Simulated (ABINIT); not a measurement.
Sn2Pt in ABINIT: the effect of functional

Crystal: Sn2Pt.

```
CELL_PARAMETERS angstrom
0.00000 3.21250 3.21250
3.21250 0.00000 3.21250
3.21250 3.21250 0.00000
ATOMIC_POSITIONS crystal
Pt 0.00000 0.00000 0.00000
Sn 0.75000 0.75000 0.75000
Sn 0.25000 0.25000 0.25000
```

Alike in all runs:

* Program: ABINIT 10.8.3 (patched build)
* Task: single point
* Potentials or basis: JTH PAW PBE v2.0
* Cutoff: 707 eV
* k mesh: 7 × 7 × 7
* Occupations: fermi-dirac, width 0.05 eV
* Spin: no spin polarisation

| functional | pressure (GPa) |
| --- | --- |
| LDA | -1.3 |
| PBEsol | 1.3 |
| RPBE | 8.3 |
| BLYP | 12.6 |
| AM05 | 0.9 |
| r2SCAN | 3.1 |
| SCAN | 0.0 |
| revPBE | ? |
| PW91 | 6.1 |
| WC | 1.9 |

Problem. What does the run with functional revPBE give?

Solution. Pressure 7.7 GPa.

Caveats: the PAW data sets were made with another functional, which shifts forces and pressure a little.

Runs at the PBE level aren't shown here.

Timing: 10 timed runs behind this (inputs of 3 atoms) took 79 s to 3.8 min of wall time each (median 1.8 min), on one thread of Arm Neoverse V1. Among them: LDA single point, 79 s; r2SCAN single point, 3.8 min. Each time covers all that its run computed. The hosts were shared with other jobs.
